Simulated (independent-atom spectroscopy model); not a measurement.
HoCuAs₂: photoelectron survey

Material: HoCuAs₂, density 8.519 g/cm³ (from a cell in the Crystallography Open Database). Simulated without chemical shifts from Dirac-Slater cross sections, dipole angular factors and TPP-2M paths; analyser transmission is flat. The TPP-2M gap parameter is set to 0, which shortens the paths if the solid is an insulator. At this photon energy non-dipole terms are ignored and TPP-2M is extrapolated. Listed are full shells bound by more than 14 eV, with kinetic energy above 150 eV and area above 1 % of the strongest (a doublet is listed only if both partners pass the cuts on binding and kinetic energy, and then whole if its stronger partner passes 1 %); Auger lines and the 2s levels of N, O and F are left out, and shallow levels are bands in real solids.

Conditions: photon energy 2984.3 eV, 54.7° between source and analyser.

| binding energy (eV) | assignment | relative intensity |
| --- | --- | --- |
| 24.1 | Ho 5p3/2 | 2.9 |
| 30.8 | Ho 5p1/2 | 1.6 |
| 41.7 | As 3d | 5.6 |
| 49.3 | Ho 5s | 1.6 |
| 75.1 | Cu 3p3/2 | 4.8 |
| 77.3 | Cu 3p1/2 | 2.5 |
| 122.5 | Cu 3s | 4.4 |
| 141.2 | As 3p3/2 | 17.1 |
| 146.2 | As 3p1/2 | 9.1 |
| 160.0 | Ho 4d | 40.6 |
| 204.7 | As 3s | 12.4 |
| 308.2 | Ho 4p3/2 | 21.0 |
| 343.5 | Ho 4p1/2 | 10.6 |
| 432.4 | Ho 4s | 8.6 |
| 932.7 | Cu 2p3/2 | 32.5 |
| 952.3 | Cu 2p1/2 | 17.0 |
| 1096.7 | Cu 2s | 20.8 |
| 1323.6 | As 2p3/2 | 96.7 |
| 1351.0 | Ho 3d5/2 | 100.0 |
| 1359.1 | As 2p1/2 | 50.4 |
| 1392.0 | Ho 3d3/2 | 70.0 |
| 1527.0 | As 2s | 44.7 |
| 1741.0 | Ho 3p3/2 | 51.0 |
| 1923.0 | Ho 3p1/2 | 21.6 |
| 2128.0 | Ho 3s | 12.8 |

Question: How do the shares of the listed intensity compare with the atomic fractions?

Answer: Ho: 51.8 % of the intensity, 25.0 % of the atoms; As: 35.7 % of the intensity, 50.0 % of the atoms; Cu: 12.4 % of the intensity, 25.0 % of the atoms. Subshell cross sections and mean free paths differ from peak to peak.
